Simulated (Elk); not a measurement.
Band structure of TmS

```
Tm S
1.0
     0.00000    2.70338    2.70338
     2.70338    0.00000    2.70338
     2.70338    2.70338    0.00000
Tm S
1 1
Direct
  0.50000 0.50000 0.50000
  0.00000 0.00000 0.00000
```

Atoms are numbered in the order listed.

Structure from Materials Project entry mp-1766 (possibly hypothetical), not relaxed further.

Where the f shell is localised, expect the real compound to differ from this run without U.

Runs of this kind can end on a higher state of the open shell or of the magnetic order, so this needn't be the ground state of the method.

No spin–orbit coupling, which matters for the heavy atoms here.

Computed with DFT, PBE, all-electron APW+lo, Dirac cores, scalar-relativistic bands (Elk 11.2.3 with local patches).

The runs use a Γ-centred 9×9×9 k mesh, Fermi–Dirac smearing of 0.0816 eV, R·Kmax = 8 on the mean sphere radius, lmax = 10, spin-polarised from start moments Tm1 up, ending with a cell moment of 1.18 μB; Elk's stock basis has no local orbital for empty d or f shells, so empty levels can lie too high; no run of a second program bears this one out, and levels, gaps and moments can depend on Elk's basis and start.

Points in fractions of the reciprocal vectors of this cell: Γ (0, 0, 0), X (0.5, 0, 0.5), U (0.625, 0.25, 0.625), K (0.375, 0.375, 0.75), L (0.5, 0.5, 0.5), W (0.5, 0.25, 0.75). The path joins them by straight lines in the order Γ–X–U–K–Γ–L–W–X; legs that retrace an earlier one aren't tabulated. Energies are in eV from the Fermi level.

(1) Metal or insulator at this level of theory?

(2) Tabulate bands 12 to 18 of the spin-up channel, counted from the lowest band of the run, along the path.

## Answers

(1) No gap opens: metallic or semimetallic.

(2) 
```csv
k (1/Å),point,band 12,band 13,band 14,band 15,band 16,band 17,band 18
0.00,Γ,-1.02,-0.69,-0.67,-0.64,1.25,1.25,1.25
0.17,,-1.03,-0.86,-0.76,-0.71,1.07,1.59,1.59
0.33,,-1.06,-1.04,-0.86,-0.80,0.61,2.44,2.44
0.50,,-1.12,-1.07,-0.90,-0.84,0.07,2.91,2.97
0.66,,-1.15,-1.09,-0.91,-0.85,-0.43,3.24,3.47
0.83,,-1.17,-1.10,-0.90,-0.85,-0.83,3.58,3.88
1.00,,-1.17,-1.12,-1.11,-0.89,-0.83,3.82,3.84
1.16,X,-1.19,-1.17,-1.11,-0.88,-0.83,3.64,3.92
1.30,,-1.18,-1.15,-1.11,-0.90,-0.61,3.88,4.16
1.44,,-1.20,-1.13,-1.11,-0.95,-0.02,4.43,4.83
1.57,U,-1.22,-1.14,-1.11,-0.99,0.82,4.83,4.89
1.72,,-1.23,-1.14,-1.10,-1.01,1.29,4.05,4.75
1.86,,-1.24,-1.13,-1.10,-1.02,2.05,3.01,4.64
2.00,,-1.23,-1.13,-1.10,-1.02,2.05,3.01,4.64
2.14,,-1.22,-1.13,-1.10,-1.01,1.28,4.05,4.75
2.28,K,-1.21,-1.12,-1.10,-0.99,0.81,4.83,4.89
2.44,,-1.23,-1.13,-1.10,-1.03,1.99,4.09,4.64
2.59,,-1.22,-1.12,-1.10,-1.04,3.35,3.38,3.89
2.75,,-1.22,-1.12,-1.08,-1.04,2.70,3.16,3.76
2.90,,-1.17,-1.10,-1.06,-1.03,2.17,2.52,3.28
3.05,,-1.09,-1.08,-1.02,-1.01,1.77,1.98,2.83
3.21,,-1.06,-0.97,-0.96,-0.89,1.48,1.58,2.10
3.36,,-1.04,-0.81,-0.79,-0.73,1.31,1.34,1.51
3.52,Γ,-1.02,-0.69,-0.67,-0.64,1.25,1.25,1.25
3.68,,-1.04,-0.82,-0.79,-0.77,1.35,1.43,1.43
3.85,,-1.05,-1.02,-0.96,-0.96,1.50,1.89,1.89
4.02,,-1.13,-1.10,-1.05,-1.03,1.75,2.58,2.58
4.19,,-1.18,-1.14,-1.09,-1.04,2.20,3.46,3.46
4.36,,-1.22,-1.15,-1.10,-1.04,2.84,4.40,4.40
4.52,L,-1.23,-1.16,-1.11,-1.04,3.33,4.50,4.93
4.66,,-1.22,-1.15,-1.10,-1.04,3.22,4.27,4.94
4.80,,-1.23,-1.15,-1.10,-1.04,2.98,3.70,5.11
4.93,,-1.23,-1.14,-1.10,-1.04,2.74,3.10,5.40
5.07,,-1.24,-1.13,-1.10,-1.03,2.56,2.66,5.02
5.21,,-1.23,-1.12,-1.11,-1.01,2.45,2.46,4.31
5.35,W,-1.22,-1.13,-1.11,-1.00,2.42,2.42,4.02
5.49,,-1.23,-1.13,-1.11,-0.98,1.21,3.71,3.97
5.64,,-1.22,-1.13,-1.11,-0.95,0.19,3.88,4.97
5.78,,-1.20,-1.14,-1.11,-0.90,-0.56,3.77,4.30
5.93,X,-1.19,-1.17,-1.11,-0.88,-0.83,3.64,3.92
```

The Elk run behind this (2 atoms in its input) took 3.8 min on one thread (processor not recorded).
